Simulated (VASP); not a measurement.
A run of VASP 6.6.1:

File INCAR:

```
SYSTEM = HBr
  PREC = Accurate
  ENCUT = 600
  EDIFF = 1E-7
  ISMEAR = 0
  SIGMA = 0.02
  LREAL = .False.
  LASPH = .True.
  NELM = 80
  ALGO = Fast
  ISIF = 3
  LWAVE = .False.
  LCHARG = .False.
  GGA = PE
  IBRION = 2
  NSW = 100
  EDIFFG = -0.01
```

KPOINTS

```
Automatic mesh
0
Gamma
  6 6 4
  0 0 0
```

The input POSCAR:

```
HBr
1.0
    3.2539243700     -2.7044308200      0.0000000000
    3.2539243700      2.7044308200      0.0000000000
    0.0000000000      0.0000000000      5.4523062700
H Br
2 2
Direct
    0.9440702200      0.0559297800      0.6817123900
    0.0559297800      0.9440702200      0.1817123700
    0.7513659600      0.2486340700      0.4972876300
    0.2486340700      0.7513659600      0.9972876300
```

Potentials or basis: VASP PAW PBE potentials, release 64 (H, Br).

The run is started by

```sh
$ cat potpaw_PBE.64/H/POTCAR potpaw_PBE.64/Br/POTCAR > POTCAR
$ mpirun -np 1 vasp_std > vasp.out
```

Hardware: 1 thread of Intel(R) Xeon(R) Platinum 8488C (Sapphire Rapids), with other jobs on the host.

How long does it take, and how much memory?

It took 8.6 min on 1 thread of Intel(R) Xeon(R) Platinum 8488C (Sapphire Rapids), with other jobs on the host, peak memory 0.27 GiB. Counts: scf iterations 173, k points 39, ion steps 18.
